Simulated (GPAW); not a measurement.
The system is Sb.

```
Sb
1.0
    -1.87134    1.87134    1.87134
     1.87134   -1.87134    1.87134
     1.87134    1.87134   -1.87134
Sb
1
Direct
  0.00000 0.00000 0.00000
```

This isn't the form of Sb at room conditions, which is rhombohedral.

- Program: GPAW 26.7.0
- Task: relaxation of cell and atoms
- Functional: PBEsol
- Dispersion: D3
- Potentials or basis: PAW data sets generated in the run's folder for this functional
- Cutoff: 600 eV
- Basis: pw
- k mesh: 10 × 10 × 10
- Occupations: fermi-dirac, width 0.05 eV
- Spin: no spin polarisation

At the start: pressure -1.7 GPa; volume 26.21 Å³/atom.

Q: How do energy, volume and symmetry change on relaxing?

A: Over 3 steps the energy falls by 3.5 meV/atom and the volume is 25.52 Å³/atom (-2.7 %); space group Im-3m (No. 229, to 0.05 Å).

Step by step:
```csv
step,energy change (eV),largest force (eV/Å),pressure (GPa),volume (Å³)
1,0.0000,0.0000,-1.72,26.21
2,-0.0025,0.0000,-0.96,25.90
3,-0.0035,0.0000,0.03,25.52
```

Final structure:
```
Sb
1.0
    -1.85465    1.85465    1.85465
     1.85465   -1.85465    1.85465
     1.85465    1.85465   -1.85465
Sb
1
Direct
  0.00000 0.00000 0.00000
```

Caveat: the real-space grid changes only in steps as the cell moves; pairwise dispersion overbinds metals, which lowers pressure and volume.

Cost: the PBEsol+D3 cell relaxation behind this needed 30 s of wall time on one thread of Arm Neoverse V1. The host was shared with other jobs.
